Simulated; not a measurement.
## TiSe2: band structure with PBE

The system is TiSe2.

```xyz
3
Lattice="3.5360 0.0000 0.0000 -1.7680 3.0623 0.0000 0.0000 0.0000 6.0040" Properties=species:S:1:pos:R:3 pbc="T T T"
Se    1.7680    1.0208    4.4718
Se    0.0000    2.0415    1.5322
Ti    0.0000    0.0000    0.0000
```

```yaml
Program: an electronic-structure code
Task: band structure
Functional: PBE
Potentials_or_basis: built-in PAW
Cutoff: "420 eV (not typed: the program's choice for these potentials)"
k_mesh: 9 × 9 × 5
Occupations: fermi-dirac, width 0.05 eV
Spin: no spin polarisation
Path: "[[\"G\", \"M\", \"K\", \"G\", \"A\", \"L\", \"H\", \"A\"], [\"L\", \"M\"], [\"K\", \"H\"]]"
Points_for_each_segment_of_the_path: 14
```

The pressure is 1.5 GPa and the largest force is 0.072 eV/Å. The band gap on the k mesh is none (metal or under the smearing width).

Forces in eV/Å, atoms in the order of the input:
```
Se   0.000  0.000 -0.072
Se   0.000  0.000  0.072
Ti   0.000  0.000  0.000
```

Stress tensor (GPa, compression positive):
```
1.06 0.00 0.00
0.00 1.06 0.00
0.00 0.00 2.24
```

Levels at the corners of the path, in eV from the Fermi level:
| point | band 18 | band 19 | band 20 | band 21 | band 22 | band 23 | band 24 | band 25 | band 26 | band 27 |
| --- | --- | --- | --- | --- | --- | --- | --- | --- | --- | --- |
| Γ | -2.32 | -2.32 | 0.18 | 0.46 | 0.46 | 0.47 | 0.47 | 0.65 | 3.31 | 3.31 |
| M | -3.77 | -2.76 | -2.71 | -2.29 | -1.39 | 0.10 | 1.35 | 1.74 | 3.20 | 3.64 |
| K | -3.95 | -3.95 | -2.58 | -2.58 | -2.38 | 1.10 | 1.63 | 1.63 | 2.58 | 2.58 |
| Γ | -2.32 | -2.32 | 0.18 | 0.46 | 0.46 | 0.47 | 0.47 | 0.65 | 3.31 | 3.31 |
| A | -2.58 | -2.26 | -2.26 | 0.25 | 0.25 | 0.45 | 0.45 | 1.22 | 3.64 | 3.64 |
| L | -4.56 | -2.71 | -2.50 | -1.21 | -0.99 | -0.16 | 1.35 | 1.71 | 3.10 | 3.87 |
| H | -4.28 | -3.81 | -3.13 | -2.08 | -2.08 | 1.11 | 1.26 | 1.26 | 3.40 | 3.40 |
| A | -2.58 | -2.26 | -2.26 | 0.25 | 0.25 | 0.45 | 0.45 | 1.22 | 3.64 | 3.64 |
| L | -4.56 | -2.71 | -2.50 | -1.21 | -0.99 | -0.16 | 1.35 | 1.71 | 3.10 | 3.87 |
| M | -3.77 | -2.76 | -2.71 | -2.29 | -1.39 | 0.10 | 1.35 | 1.74 | 3.20 | 3.64 |
| K | -3.95 | -3.95 | -2.58 | -2.58 | -2.38 | 1.10 | 1.63 | 1.63 | 2.58 | 2.58 |
| H | -4.28 | -3.81 | -3.13 | -2.08 | -2.08 | 1.11 | 1.26 | 1.26 | 3.40 | 3.40 |

Wall time 5.5 s on 2 threads of Arm Neoverse V1 (shared host), peak memory 0.38 GiB.

Caveat: this functional lacks dispersion, which binds the layers, so the pressure and a relaxed spacing across them are unreliable.
